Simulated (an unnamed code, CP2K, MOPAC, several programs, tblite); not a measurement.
What each method gives for VInO4 (P2/c)

VInO4 (P2/c) from a database structure, relaxed with r2SCAN in the unnamed code, was computed with several methods. The symmetry is P2/c (No. 13, monoclinic); a = 4.737 Å, b = 5.631 Å, c = 4.942 Å, β = 92.1° in the conventional setting, 10.98 Å³ an atom. V has 6 O at 1.73–2.10 Å; In has 6 O at 2.08–2.30 Å; O has 2 V at 1.85–2.10 Å and 1 In at 2.08 Å; O has 1 V at 1.73 Å and 2 In at 2.15–2.30 Å. The values are computed, spin-unpolarised, and not measurements.

```
CELL_PARAMETERS angstrom
4.73738 0.00000 0.01944
0.00000 5.63130 0.00000
-0.20556 0.00000 4.93753
ATOMIC_POSITIONS crystal
V 0.00000 0.81905 0.25000
V 0.00000 0.18095 0.75000
In 0.50000 0.29946 0.25000
In 0.50000 0.70054 0.75000
O 0.21034 0.09675 0.45598
O 0.78966 0.09675 0.04402
O 0.78966 0.90325 0.54402
O 0.21034 0.90325 0.95598
O 0.24850 0.62353 0.38900
O 0.75150 0.62353 0.11100
O 0.75150 0.37647 0.61100
O 0.24850 0.37647 0.88900
```

Gaps and times are for a single point on this cell; volume and bulk modulus come from each method's own relaxation or energy curve at fixed shape, which is too stiff where a cell has free coordinates or axes. Times are rough, from shared hosts (Arm Neoverse N1), and each method has its own mesh and cell size. A double dagger marks a value from a curve with shape and coordinates held. PM6 (MOPAC), PM7 (MOPAC), GFN2-xTB (tblite) treat a cluster of cells at its zone centre, which samples few k points: where these miss a band edge, the gap comes out too large for that reason alone. Gaps from k meshes are read at a limited set of points (mesh, symmetry points, PBE's band edges), so each method's own least gap may be somewhat smaller. xTB and the PM methods were fitted mostly to molecules, and can miss a solid's gap by electronvolts. Minimal bases can be far off for gaps. d marks a direct gap, i an indirect one (no mark: not told apart), a dash a value that wasn't computed or didn't pass its checks.

```tsv
method	kind	gap (eV)	own volume (Å³/atom)	bulk modulus (GPa)	atoms computed	processor time
light PBE (260 eV and a coarse mesh)	light plane-wave	1.60 d	–	–	12	6.4 s
PM6 (MOPAC)	semi-empirical	9.26	–	–	96	–
PM7 (MOPAC)	semi-empirical	9.82	11.45‡	251‡	96	–
GFN2-xTB (tblite)	tight binding	1.16	–	–	96	–
PBE	semilocal	1.68 d	11.38	197‡	12	67 s
PBE/SZV (CP2K)	small basis	1.09 d	11.85‡	184‡	12	–
r2SCAN	semilocal	1.98 d	10.98	226‡	12	2.9 min
PBE/DZVP (CP2K)	small basis	1.66 d	11.42‡	199‡	12	–
```

Against r2SCAN (1.98 eV) and with closed or daggered gaps left aside, the nearest gap at the points sampled is that of PBE (-0.30 eV) and the farthest that of PM7 (MOPAC) (+7.84 eV). r2SCAN is only a yardstick of convenience: semilocal gaps usually lie below measured ones, which GLLB-SC and hybrids aim to mend.

Volumes against r2SCAN's: PBE +3.7 %.

Runs without a result: GFN1-xTB (tblite) (single point), GLLB-SC (GPAW) (single point).

No spin-orbit coupling is included; it can move band edges with weight on the heavy atoms by tenths of an eV.
